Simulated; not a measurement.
The system is Ti2AlC.

```
Ti Al C
1.0
     3.05745    0.00000    0.00000
    -1.52872    2.64783    0.00000
     0.00000    0.00000   13.68598
Ti Al C
4 2 2
Cartesian
  0.0000 1.7652 5.6932
  1.5287 0.8826 12.5362
  1.5287 0.8826 7.9928
  0.0000 1.7652 1.1498
  1.5287 0.8826 3.4215
  0.0000 1.7652 10.2645
  0.0000 0.0000 6.8430
  0.0000 0.0000 0.0000
```

The cell comes from a database or a generator and needn't be the stable form of this composition.

| Property | Result |
| --- | --- |
| Program | unnamed code |
| Task | relaxation of cell and atoms |
| Functional | PBEsol |
| Potentials or basis | built-in PAW |
| Cutoff | 420 eV (not typed: the program's choice for these potentials) |
| k mesh | 10 × 10 × 2 |
| Occupations | fermi-dirac, width 0.05 eV |
| Spin | no spin polarisation |

At the start: volume 13.85 Å³/atom.

Q: How do energy, volume and symmetry change on relaxing?

A: It ends after 6 steps and the volume is 13.62 Å³/atom (-1.7 %); space group P6_3/mmc (No. 194, to 0.05 Å).

Step by step:
| step | energy change (eV) | largest force (eV/Å) | volume (Å³) |
| --- | --- | --- | --- |
| 1 | 0.0000 | 0.3511 | 110.80 |
| 2 | -0.0258 | 0.0958 | 108.63 |
| 3 | -0.0269 | 0.0282 | 109.01 |
| 4 | -0.0270 | 0.0027 | 108.95 |
| 5 | -0.0270 | 0.0000 | 108.95 |
| 6 | -0.0258 | 0.0001 | 108.95 |

Final structure:
```yaml
crystal:
  lattice:
    - [3.03709, 0.00000, 0.00000]
    - [-1.51854, 2.63019, 0.00000]
    - [0.00000, 0.00000, 13.63911]
  atoms:
    - { symbol: Ti, position: [0.33333, 0.66667, 0.41665] }
    - { symbol: Ti, position: [0.66667, 0.33333, 0.91665] }
    - { symbol: Ti, position: [0.66667, 0.33333, 0.58335] }
    - { symbol: Ti, position: [0.33333, 0.66667, 0.08335] }
    - { symbol: Al, position: [0.66667, 0.33333, 0.25000] }
    - { symbol: Al, position: [0.33333, 0.66667, 0.75000] }
    - { symbol: C, position: [0.00000, 0.00000, 0.50000] }
    - { symbol: C, position: [0.00000, 0.00000, 0.00000] }
```

Caveat: the plane-wave basis is chosen anew once the cell has moved, so the energies of steps on either side of that aren't comparable; the PAW data sets come from PBE, with cores solved anew for the run's functional, which leaves a small shift of forces and pressure.

Cost: the PBEsol cell relaxation behind this (8 atoms in its input) took 20 s of wall time on 4 threads of Intel Xeon Platinum 8488C (Sapphire Rapids), with a peak memory of 0.6 GiB. The command was `dft run input.yaml --threads 4 --pin off --max-ram 11264MiB --backend cpu --events-out ev --progress --plain --runs-dir out`. The host was shared with other jobs. The program was a development build.
